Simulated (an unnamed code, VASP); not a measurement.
**CdSe, level by level in two programs**

```
CELL_PARAMETERS angstrom
0.00000 2.85467 2.85467
2.85467 0.00000 2.85467
2.85467 2.85467 0.00000
ATOMIC_POSITIONS crystal
Cd 0.00000 0.00000 0.00000
Se 0.50000 0.50000 0.50000
```

Measurements of this composition are mostly on another form, of space group No. 186.

Single points on this cell with VASP 6.6.1 and the unnamed code. Each row is one pair of runs. Alike in all rows: spin: off; k mesh: 8 × 8 × 8; smearing: fermi-dirac, width 0.05 eV.

```tsv
level	VASP's potentials, cutoff	unnamed code's potentials, cutoff	gap on the k mesh at the Fermi level (eV), VASP	gap on the k mesh at the Fermi level (eV), the unnamed code	pressure (GPa), VASP	pressure (GPa), the unnamed code
LDA	VASP PAW LDA potentials, release 64 (Cd, Se), 520 eV	unnamed-code PAW, 420 eV	none	none	-4.5	-5.0
PBEsol	VASP PAW PBE potentials, release 64 (Cd, Se), 520 eV	unnamed-code PAW, 420 eV	none	none	-2.4	-2.7
r2SCAN	VASP PAW PBE potentials, release 64 (Cd, Se), 520 eV	unnamed-code PAW, 500 eV	none	none	-0.5	-0.8
```

Pressure (GPa): the two programs differ by at most 0.46.

A gap of «none» marks a metal or a gap that the smearing closes.

Caveats: the PAW data sets were made with another functional, which shifts forces and pressure a little (VASP); the PAW data sets come from PBE, with cores solved anew for the run's functional, which leaves a small shift of forces and pressure (unnamed code).

Wall times: LDA single point in the unnamed code, 0.63 s on 2 threads. Between them, the runs used 1 to 2 threads of various Intel Xeon processors. The hosts were shared, and the unnamed code was a development build.
